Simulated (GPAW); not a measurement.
# BaO (Fm-3m) in GPAW: a series of runs

One crystal, BaO, is run at these levels: PBE, TB-mBJ, LDA; tasks: dielectric tensor, single point, band structure, equation of state.

All numbers are computed with GPAW 26.7.0; they aren't measurements. Logs are shortened: lines on timing, memory, paths and dates and some standing lists are left out, and cuts for length are marked. The log counts tension as positive stress, the text compression.

## (1) The structure

The structure is cubic, space group Fm-3m (No. 225). The conventional cell has a = 5.500 Å, b = 5.500 Å, c = 5.500 Å, α = 90.00°, β = 90.00°, γ = 90.00°. Ba (site symmetry m-3m) has 6 O at 2.75 Å as nearest neighbours. O (site symmetry m-3m) has 6 Ba at 2.75 Å as nearest neighbours.

## (2) Dielectric tensor, PBE

Input file run.py:

```python
import numpy as np
from ase import Atoms
from ase.dft.bandgap import bandgap
from ase.io import write
from gpaw import GPAW, PW
from gpaw.response.df import DielectricFunction

atoms = Atoms(['Ba', 'O'],
              cell=[[0.0, 2.75, 2.75],
                    [2.75, 0.0, 2.75],
                    [2.75, 2.75, 0.0]],
              scaled_positions=[[0.0, 0.0, 0.0],
                                [0.5, 0.5, 0.5]],
              pbc=True)

calc = GPAW(mode=PW(600),
            xc='PBE',
            kpts={'size': (7, 7, 7), 'gamma': True},
            occupations={'name': 'fermi-dirac', 'width': 0.001},
            nbands=16,
            convergence={'density': 1e-06},
            maxiter=150,
            txt='gpaw.txt')
atoms.calc = calc
energy = atoms.get_potential_energy()
calc.write('gs.gpw')
write('result.traj', atoms)
print(f'Energy: {energy:.6f} eV')
print('Fermi level:', round(calc.get_fermi_level(), 4), 'eV')
print(f'Gap: {bandgap(calc)[0]:.4f} eV, direct: {bandgap(calc, direct=True)[0]:.4f} eV')

for size in [(15, 15, 15), (21, 21, 21)]:
    name = 'x'.join(str(n) for n in size)
    dense = calc.fixed_density(kpts={'size': size, 'gamma': True},
                               nbands=34, convergence={'bands': 28, 'eigenstates': 1e-7},
                               update_fermi_level=True, txt=f'dense-{name}.txt')
    dense.write(f'{name}.gpw', mode='all')
    df = DielectricFunction(f'{name}.gpw', frequencies=np.array([0.0]), hilbert=False, eta=0.001,
                            ecut=80, nbands=28, intraband=False, txt=f'df-{name}.txt')
    for xc in ['RPA', 'LR0.3', 'Bootstrap']:
        for direction in ['x', 'y', 'z', [0, 1, 1], [1, 0, 1], [1, 1, 0]]:
            e0, e = df.get_macroscopic_dielectric_constant(xc=xc, direction=direction)
            print(f'{name} {xc} {direction}: {e0:.4f} without, {e:.4f} with local fields')
```

Potentials or basis: GPAW PAW data sets (gpaw-data 1.2.1), pw.

Started as:

```bash
$ OMP_NUM_THREADS=1 python run.py
```

gpaw.txt:

```text
__  _  _
 | _ |_)|_||  |
 |__||  | ||/\| - 26.7.0

Input parameters:
  mode=PW(ecut=600.0),
  convergence={'density': 1e-06},
  kpts=MonkhorstPack(size=(7, 7, 7), gamma=True),
  maxiter=150,
  nbands=16,
  occupations=Occupations(name='fermi-dirac', width=0.001),
  xc=XC(name='PBE')

Diagonalizing LCAO Hamiltonian
Converting LCAO to pw mode

                O

       Ba

Atoms  # Å, Bohr magnetons
|   | symbol |        x |        y |        z |    initial magnetic moments |
|---|--------|----------|----------|----------|-----------------------------|
| 0 |     Ba | 0.000000 | 0.000000 | 0.000000 | ( 0.0000,  0.0000,  0.0000) |
| 1 |      O | 2.750000 | 2.750000 | 2.750000 | ( 0.0000,  0.0000,  0.0000) |

Unit cell  # Å
| periodic |        x |        y |        z |  lengths |    angles |
|----------|----------|----------|----------|----------|-----------|
|      yes | 0.000000 | 2.750000 | 2.750000 | 3.889087 | 60.000000 |
|      yes | 2.750000 | 0.000000 | 2.750000 | 3.889087 | 60.000000 |
|      yes | 2.750000 | 2.750000 | 0.000000 | 3.889087 | 60.000000 |

Number of symmetries: 48
Symmetry operations  # r_c * U_cc + t_c -> r_c
|    | kind |            matrix            |
|----|------|------------------------------|
|  0 |  σ   |  1, 0, 0,  1, 0,-1,  1,-1, 0 |
|  1 |  C2  |  1, 0, 0,  1,-1, 0,  1, 0,-1 |
|  2 |  E   |  1, 0, 0,  0, 1, 0,  0, 0, 1 |
|  3 |  σ   |  1, 0, 0,  0, 0, 1,  0, 1, 0 |
|  4 |  C4  |  1, 0,-1,  1, 0, 0,  1,-1, 0 |
|  5 |  S6  |  1, 0,-1,  1,-1, 0,  1, 0, 0 |
|  6 |  σ   |  1, 0,-1,  0, 1,-1,  0, 0,-1 |
|  7 |  C3  |  1, 0,-1,  0, 0,-1,  0, 1,-1 |
|  8 |  S6  |  1,-1, 0,  1, 0, 0,  1, 0,-1 |
|  9 |  C4  |  1,-1, 0,  1, 0,-1,  1, 0, 0 |
| 10 |  C3  |  1,-1, 0,  0,-1, 1,  0,-1, 0 |
| 11 |  σ   |  1,-1, 0,  0,-1, 0,  0,-1, 1 |
| 12 |  σ   |  0, 1, 0,  1, 0, 0,  0, 0, 1 |
| 13 |  C4  |  0, 1, 0,  0, 1,-1, -1, 1, 0 |
| 14 |  C3  |  0, 1, 0,  0, 0, 1,  1, 0, 0 |
| 15 |  S6  |  0, 1, 0, -1, 1, 0,  0, 1,-1 |
| 16 |  C2  |  0, 1,-1,  1, 0,-1,  0, 0,-1 |
| 17 |  σ   |  0, 1,-1,  0, 1, 0, -1, 1, 0 |
| 18 |  S4  |  0, 1,-1,  0, 0,-1,  1, 0,-1 |
| 19 |  C4  |  0, 1,-1, -1, 1, 0,  0, 1, 0 |
| 20 |  C3  |  0, 0, 1,  1, 0, 0,  0, 1, 0 |
| 21 |  σ   |  0, 0, 1,  0, 1, 0,  1, 0, 0 |
| 22 |  S6  |  0, 0, 1,  0,-1, 1, -1, 0, 1 |
| 23 |  C4  |  0, 0, 1, -1, 0, 1,  0,-1, 1 |
| 24 |  S4  |  0, 0,-1,  1, 0,-1,  0, 1,-1 |
| 25 |  C3  |  0, 0,-1,  0, 1,-1,  1, 0,-1 |
| 26 |  C2  |  0, 0,-1,  0,-1, 0, -1, 0, 0 |
| 27 |  S6  |  0, 0,-1, -1, 0, 0,  0,-1, 0 |
| 28 |  S4  |  0,-1, 1,  1,-1, 0,  0,-1, 0 |
| 29 |  C4  |  0,-1, 1,  0, 0, 1, -1, 0, 1 |
| 30 |  C2  |  0,-1, 1,  0,-1, 0,  1,-1, 0 |
| 31 |  σ   |  0,-1, 1, -1, 0, 1,  0, 0, 1 |
| 32 |  C3  |  0,-1, 0,  1,-1, 0,  0,-1, 1 |
| 33 |  S6  |  0,-1, 0,  0, 0,-1, -1, 0, 0 |
| 34 |  S4  |  0,-1, 0,  0,-1, 1,  1,-1, 0 |
| 35 |  C2  |  0,-1, 0, -1, 0, 0,  0, 0,-1 |
| 36 |  C2  | -1, 1, 0,  0, 1, 0,  0, 1,-1 |
| 37 |  S6  | -1, 1, 0,  0, 1,-1,  0, 1, 0 |
| 38 |  S4  | -1, 1, 0, -1, 0, 1, -1, 0, 0 |
| 39 |  C3  | -1, 1, 0, -1, 0, 0, -1, 0, 1 |
| 40 |  S6  | -1, 0, 1,  0, 0, 1,  0,-1, 1 |
| 41 |  C2  | -1, 0, 1,  0,-1, 1,  0, 0, 1 |
| 42 |  C3  | -1, 0, 1, -1, 1, 0, -1, 0, 0 |
| 43 |  S4  | -1, 0, 1, -1, 0, 0, -1, 1, 0 |
| 44 |  C2  | -1, 0, 0,  0, 0,-1,  0,-1, 0 |
| 45 |  i   | -1, 0, 0,  0,-1, 0,  0, 0,-1 |
| 46 |  σ   | -1, 0, 0, -1, 1, 0, -1, 0, 1 |
| 47 |  C2  | -1, 0, 0, -1, 0, 1, -1, 1, 0 |

BZ-sampling:
  Number of BZ points: 343
  Number of IBZ points: 20

  Monkhorst-Pack size: [7, 7, 7]
  Monkhorst-Pack shift: [0, 0, 0]

K-points  # in reciprocal-cell coordinates
|     |                                coordinates |     weight |
|-----|--------------------------------------------|------------|
|   0 | (  0.00000000,   0.00000000,   0.00000000) | 0.00291545 |
|   1 | (  0.14285714,   0.14285714,   0.00000000) | 0.01749271 |
|   2 | (  0.14285714,   0.14285714,   0.14285714) | 0.02332362 |
|   3 | (  0.28571429,   0.14285714,   0.14285714) | 0.03498542 |
|   4 | (  0.28571429,   0.28571429,   0.00000000) | 0.01749271 |
|   5 | (  0.28571429,   0.28571429,   0.14285714) | 0.06997085 |
|   6 | (  0.28571429,   0.28571429,   0.28571429) | 0.02332362 |
|   7 | (  0.42857143,  -0.28571429,  -0.28571429) | 0.03498542 |
|   8 | (  0.42857143,   0.28571429,  -0.42857143) | 0.13994169 |
|   9 | (  0.42857143,   0.28571429,  -0.28571429) | 0.06997085 |
| ... |                                            |            |
|  19 | (  0.42857143,   0.42857143,   0.42857143) | 0.02332362 |

Plane wave coefficients: 1411
Cutoff: 600.0 eV

Spin-components: 1 (collinear spins)
Bands:           16
Projectors:      11
Spin-degeneracy: 2
Datatype:        complex128

Parallelization:
  kpt:    1
  domain: 1
  band:   1

Density:
  Valence electrons: 16.0
  Components: 1
  Grid points: [24 24 24]
  Charge: 0.0  # |e|

Potential:
  Grid points: [24 24 24]

species:
  Ba:
    name:    Barium
    Z:       56.0
    valence: 10
    core:    46
    charge:  0.0  # [|e|]
    compensation charges:
      type: gauss
      rc: 0.37  # [Å]
      lmax: 2
    cutoffs:
      filter: 2.06  # [Å]
      core: 2.33  # [Å]
    projectors
    | kind |    occ | energy [eV] | rcut [Å] |
    |------|--------|-------------|----------|
    |   5s |  2.000 |     -33.644 |    1.164 |
    |   6s |  2.000 |      -3.229 |    1.164 |
    |   5p |  6.000 |     -18.744 |    1.164 |
    |    p |        |       0.000 |    1.164 |
    |    d |        |       0.000 |    1.164 |
    |    d |        |      27.211 |    1.164 |

    Using partial waves for Ba as LCAO basis

  O:
    name:    Oxygen
    Z:       8.0
    valence: 6
    core:    2
    charge:  0.0  # [|e|]
    compensation charges:
      type: gauss
      rc: 0.21  # [Å]
      lmax: 2
    cutoffs:
      filter: 1.17  # [Å]
      core: 0.83  # [Å]
    projectors
    | kind |    occ | energy [eV] | rcut [Å] |
    |------|--------|-------------|----------|
    |   2s |  2.000 |     -23.961 |    0.688 |
    |   2p |  4.000 |      -9.029 |    0.598 |
    |    s |        |       3.251 |    0.688 |
    |    p |        |      18.182 |    0.598 |
    |    d |        |       0.000 |    0.619 |

    Using partial waves for O as LCAO basis

Reference energy: -223318.694812  # eV

eigensolver:
  PPCG
  Converge bands: occupied
  niter=2

density mixing:
  MSR1-Mixer
  Pratt-step length: 0.05
  Maximum mixing coefficient: 0.75
  Old densities: 10
  SVD Regularization: 0.005
  Good broyden scale: 1.0
  Trust region scale: 1.0
  Backstep threshold: 4.0
  History deletion threshold: 6.0
  Fourier metric: weight=20.0, sigma=0.015

occupation numbers:
  Fermi-Dirac:
    width: 0.0010  # eV

poisson solver:
  ecut: 4800.0  # eV

xc functional:
  name: PBE with 2 nearest neighbor stencil

convergence criteria:
- Maximum integral of absolute [dens]ity change: 1e-06 electrons / valence electron
- Maximum [total energy] change in last 3 cyles: 0.0005 eV / valence electron
- Maximum integral of absolute [eigenst]ate change: 4e-08 eV^2 / valence electron
maximum number of iterations: 150

SCF iterations
|iter     | |      energy | eigst |  dens |
|---------|-|-------------|-------|-------|
|iter:   1| |  -13.750328 | +0.30 |       |
|iter:   2| |  -13.174370 | -2.01 | -0.89 |
|iter:   3| |  -11.950505 | -1.32 | -0.95 |
|iter:   4| |  -11.912165 | -2.35 | -1.39 |
|iter:   5| |  -11.914227 | -3.11 | -1.62 |
|iter:   6| |  -11.913294c| -4.22 | -2.37 |
|iter:   7| |  -11.913484c| -4.68 | -2.78 |
|iter:   8| |  -11.913483c| -6.47 | -3.44 |
|iter:   9| |  -11.913484c| -7.28 | -4.08 |
|iter:  10| |  -11.913484c| -7.90c| -4.86 |
|iter:  11| |  -11.913484c| -8.45c| -5.32 |
|iter:  12| |  -11.913484c| -9.64c| -6.31c|

Converged in 12 steps
Energy contributions relative to reference atoms: (reference = -223318.694812)

Energy contributions:
  Kinetic:          16.062193
  Coulomb:         -13.158041
  Zero:              0.097984
  External:          0.000000
  Xc:              -14.915619
  Entropy:          -0.000000
  Spinorbit:         0.000000
  ----------------------------
  Free energy:     -11.913484
  Extrapolated:    -11.913484

dipole moment: (-33.283486, -33.283486, -33.283486)  # |e|*Ang

Fermi level: 7.944
Eigenvalues  # (at kpt = [0.000, 0.000, 0.000])
| band index |      eig [eV] | occ [0-2] |
|------------|---------------|-----------|
|          0 |       -18.489 |     2.000 |
|          1 |        -7.671 |     2.000 |
|          2 |        -2.991 |     2.000 |
|          3 |        -2.991 |     2.000 |
|          4 |        -2.991 |     2.000 |
|          5 |         6.953 |     2.000 |
[... 8 lines left out ...]
|         14 |        17.079 |     0.000 |
|         15 |        26.002 |     0.000 |

Gap: 2.064 eV
Transition (v -> c):
  (s=0, k=15, n=7, [0.43, 0.43, -0.14]) -> (s=0, k=16, n=8, [0.43, 0.43, 0.00])
Direct/indirect transitions are different
Direct gap: 2.241 eV
Transition at: (s=0, k=16, n=7, [0.43, 0.43, 0.00])
# Writing to gs.gpw (mode='')
```

Run time: 4.8 min. Hardware: 1 thread of Intel Xeon Platinum 8488C (Sapphire Rapids), shared host; peak memory 0.74 GiB.

What came out:

* Free energy: -11.9135 eV
* Band gap on the k mesh: 2.06 eV, indirect (least direct gap 2.24 eV)
* Electronic dielectric tensor (diagonal): 4.04

Electronic dielectric tensor:
```
4.04 0.00 0.00
0.00 4.04 0.00
0.00 0.00 4.04
```

Caveat: the long-wavelength limit can be off by a per cent or two; spin-orbit coupling is left out, which moves the levels of the heavy elements; an odd mesh through Γ misses points on the zone boundary, where band edges often lie.

## (3) Single point, TB-mBJ

Input file run.py:

```python
from ase import Atoms
from ase.dft.bandgap import bandgap
from ase.io import write
from gpaw import GPAW, PW

atoms = Atoms(['Ba', 'O'],
              cell=[[0.0, 2.75, 2.75],
                    [2.75, 0.0, 2.75],
                    [2.75, 2.75, 0.0]],
              scaled_positions=[[0.0, 0.0, 0.0],
                                [0.5, 0.5, 0.5]],
              pbc=True)

calc = GPAW(mode=PW(800),
            xc='TB09',
            kpts={'size': (8, 8, 8), 'gamma': True},
            occupations={'name': 'fermi-dirac', 'width': 0.05},
            nbands=16,
            convergence={'density': 1e-05, 'energy': 1e-05},
            eigensolver='cg',
            maxiter=150,
            txt='gpaw.txt')
atoms.calc = calc
energy = atoms.get_potential_energy()
calc.write('gs.gpw')
write('result.traj', atoms)
print('Fermi level:', round(calc.get_fermi_level(), 4), 'eV')
print(f'Gap: {bandgap(calc)[0]:.4f} eV, direct: {bandgap(calc, direct=True)[0]:.4f} eV')
```

Potentials or basis: GPAW PAW data sets for LDA (gpaw-data 1.2.1), pw.

Started as:

```bash
$ OMP_NUM_THREADS=1 python run.py
```

Run time: 2.4 min. Hardware: 1 thread of Intel Xeon Platinum 8375C at 2.90GHz (Ice Lake), shared host; peak memory 0.31 GiB.

It converged, with:

```yaml
Band_gap_on_the_k_mesh: 3.27 eV, direct
```

Levels at points of the mesh, in eV from the valence-band top:
| k point | band 6 | band 7 | band 8 | band 9 | band 10 | band 11 |
| --- | --- | --- | --- | --- | --- | --- |
| (0.00, 0.00, 0.00) | -0.42 | -0.42 | -0.42 | 5.54 | 5.54 | 5.54 |
| (0.50, 0.50, 0.00) | -0.21 | -0.21 | 0.00 | 3.27 | 6.71 | 9.07 |
| (0.50, 0.50, 0.50) | -1.66 | -1.47 | -1.47 | 6.01 | 7.82 | 7.82 |

Caveat: a model potential gives levels but no total energy; spin-orbit coupling is left out, which moves the levels of the heavy elements.

(Continued in part 2 of 3.)
